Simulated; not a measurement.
## Lattice vibrations of NbAs2 at Γ

Computed with an electronic-structure code, DFT PBEsol, scalar-relativistic, plane waves, PAW. Plane waves to 420 eV; Γ-centred k mesh 12×12×6; Fermi-Dirac smearing of 0.15 eV. No spin polarisation. Phonons by linear response, acoustic sum rule imposed.

The cell, relaxed at this level:
```yaml
crystal:
  lattice:
    - [4.66722, -1.67993, 0.00235]
    - [4.66722, 1.67993, 0.00235]
    - [-3.81380, 0.00000, 6.77559]
  atoms:
    - { symbol: Nb, position: [0.15688, 0.15688, 0.19568] }
    - { symbol: Nb, position: [0.84312, 0.84312, 0.80432] }
    - { symbol: As, position: [0.40506, 0.40506, 0.10816] }
    - { symbol: As, position: [0.59494, 0.59494, 0.89184] }
    - { symbol: As, position: [0.85867, 0.85867, 0.47163] }
    - { symbol: As, position: [0.14133, 0.14133, 0.52837] }
```

In a metal, frequencies and elastic constants depend on the k mesh and the smearing, soft modes and shear constants most. A semilocal functional can close a gap that the real compound has.

Optical modes at Γ; i marks an imaginary frequency:
```
frequency (cm⁻¹) degeneracy
             131           1
             134           1
             146           1
             147           1
             164           1
             179           1
             189           1
             211           1
             219           1
             234           1
             237           1
             267           1
             268           1
             288           1
             292           1
```

All 15 optical modes at Γ are real: no displacement of atoms at fixed cell lowers the energy to second order. Strains and modes at other wave vectors aren't tested by this run.

Cost: 1 run of about 14 core-minutes, on Intel Xeon 6975P-C (Granite Rapids) (shared hosts).